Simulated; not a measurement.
ZrIr: course of a relaxation

Level of theory: DFT PBE, scalar-relativistic, plane waves, PAW. Run with 420 eV cutoff, 12×12×12 k-mesh, Gaussian smearing of 0.10 eV, no spin polarisation.

What was changed in HfIr: Hf → Zr on all its sites, cell and atoms relaxed.

Spin–orbit coupling is left out, which can shift energies with elements as heavy as these.

Input:

```yaml
crystal:
  lattice:
    - [3.2867521758, 0.0, 0.0]
    - [0.0, 3.2867521758, 0.0]
    - [0.0, 0.0, 3.2867521758]
  atoms:
    - { symbol: Zr, position: [0.0, 0.0, 0.0] }
    - { symbol: Ir, position: [0.5, 0.5, 0.5] }
basis:
  ecutwfc: 420
kpoints:
  mp_grid: { grid: [12, 12, 12] }
hamiltonian:
  xc: pbe
scf:
  occupations: { method: gaussian, width: 0.1 }
output:
  forces: true
  stress: true
  eigenvalues: true
relax:
  adjacent_minimum: "off"
  f_tol: 0.01
  max_steps: 60
  cell: { stress_tol: 0.1 }
```

F is the free energy. Steps run on the plane waves of an earlier cell, but the last one, and at times one on the way, on a freshly chosen basis, so a repeated geometry can differ a little in energy.

At step 2 the energy rises: a step can overshoot before the optimiser corrects it.

Steps:

```
step F − F(1) (eV) largest force component (eV/Å) V (Å³/atom) P (GPa)
   1         0.0000                           0.000       17.753     3.19
   2         0.0421                           0.000       18.927    -8.18
   3        -0.0054                           0.000       18.067    -0.25
   4        -0.0055                           0.000       18.044    -0.01
   5        -0.0057                           0.000       18.044    -0.01
```

Relaxed structure:

```xyz
2
Lattice="3.3046 0.0000 0.0000 0.0000 3.3046 0.0000 0.0000 0.0000 3.3046" Properties=species:S:1:pos:R:3 pbc="T T T"
Zr    0.0000    0.0000    0.0000
Ir    1.6523    1.6523    1.6523
```

It takes space group Pm-3m (No. 221, cubic). The conventional cell has a = 3.305 Å, b = 3.305 Å, c = 3.305 Å, α = 90.00°, β = 90.00°, γ = 90.00°. Zr (site symmetry m-3m) is surrounded by 8 Ir at 2.86 Å. Around Ir (site symmetry m-3m) lie 8 Zr at 2.86 Å.

The run converged. The run took about 10 core-seconds.